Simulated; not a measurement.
# ReF7: a single-point run

The task is a single point on ReF7 that gives the gradients at the nuclei.

Computed with an electronic-structure code (DFT, PBE, plane-wave PAW, default files, scalar-relativistic, unless a step's input says otherwise).

## (1) The system as given

Symmetry: P-1, No. 2, triclinic system. Conventional cell: a = 5.058 Å, b = 5.096 Å, c = 9.149 Å, α = 91.07°, β = 93.16°, γ = 114.33°. Re (site symmetry 1) has 7 F at 1.84 to 1.89 Å as nearest neighbours. Around F (site symmetry 1) lie 1 Re at 1.84 Å. F (site symmetry 1) has 1 Re at 1.88 Å as nearest neighbours. Around F (site symmetry 1) lie 1 Re at 1.87 Å. F (site symmetry 1) has 1 Re at 1.89 Å as nearest neighbours.

As a file:

```
CELL_PARAMETERS angstrom
5.05829 0.00000 0.00000
-2.09924 4.64362 0.00000
-0.50432 -0.41549 9.12546
ATOMIC_POSITIONS crystal
Re 0.13919 0.86961 0.75242
Re 0.86081 0.13039 0.24758
F 0.82564 0.58063 0.65308
F 0.17436 0.41937 0.34692
F 0.42899 0.15953 0.86403
F 0.57101 0.84047 0.13597
F 0.94366 0.72909 0.92177
F 0.05634 0.27091 0.07823
F 0.21662 0.15048 0.61149
F 0.78338 0.84952 0.38851
F 0.30297 0.63493 0.83809
F 0.69703 0.36507 0.16191
F 0.34651 0.78303 0.60978
F 0.65349 0.21697 0.39022
F 0.88691 0.05272 0.77714
F 0.11309 0.94728 0.22286
```

## (2) The calculation

The input, input.yaml:

```yaml
crystal:
  lattice:
    - [5.058293456, 0.0, 0.0]
    - [-2.0992378904, 4.6436201949, 0.0]
    - [-0.5043247756, -0.4154910431, 9.1254565489]
  atoms:
    - { symbol: Re, position: [0.13918916, 0.8696143, 0.75242043] }
    - { symbol: Re, position: [0.86081084, 0.1303857, 0.24757957] }
    - { symbol: F, position: [0.82564472, 0.58062757, 0.65308128] }
    - { symbol: F, position: [0.17435528, 0.41937243, 0.34691872] }
    - { symbol: F, position: [0.42899395, 0.15953103, 0.86403468] }
    - { symbol: F, position: [0.57100605, 0.84046897, 0.13596532] }
    - { symbol: F, position: [0.94365609, 0.72909055, 0.92176985] }
    - { symbol: F, position: [0.05634391, 0.27090945, 0.07823015] }
    - { symbol: F, position: [0.21661944, 0.15048393, 0.61148907] }
    - { symbol: F, position: [0.78338056, 0.84951607, 0.38851093] }
    - { symbol: F, position: [0.30297125, 0.63492502, 0.83809059] }
    - { symbol: F, position: [0.69702875, 0.36507498, 0.16190941] }
    - { symbol: F, position: [0.34650871, 0.78303436, 0.60977676] }
    - { symbol: F, position: [0.65349129, 0.21696564, 0.39022324] }
    - { symbol: F, position: [0.88691351, 0.05272107, 0.77714281] }
    - { symbol: F, position: [0.11308649, 0.94727893, 0.22285719] }
kpoints:
  mp_grid: { grid: [5, 5, 3] }
scf:
  occupations: { method: fermi_dirac, width: 0.02 }
  max_iter: 50
hamiltonian:
  xc: pbe
  pseudopotentials: { kind: paw }
output:
  forces: true
  stress: true
  populations: true
  efg: { quadrupole_moments_barn: { Re: 2.18 }, contact_densities: true }
basis:
  ecutrho_ratio: 1
```

On the command line:

```
$ dft run input.yaml --threads 1 --pin off --max-ram 2560MiB --backend cpu --events-out ev --progress --plain --runs-dir out
```

Q: Will this input give a usable result? If not, why, and what should change?

The program finished normally, with warnings (cutoff below recommended, gradients without spin orbit). Its log warns: «basis.ecutrho_ratio = 1 (ecutrho = 420 eV) is below the records' recommended 1680 eV»

In the input, basis.ecutrho_ratio is 1. The grid or cutoff for the density and potential is too coarse for the wavefunction basis: a density holds Fourier components up to twice the waves' wavevector.

Run again and compare: delete basis.ecutrho_ratio (the default then holds).

Timing: of two timed runs behind this (inputs of 16 atoms), the shorter took 42 s of wall time and the longer 81 s, on one thread of Arm Neoverse V2. The hosts were shared, and the program was a development build.
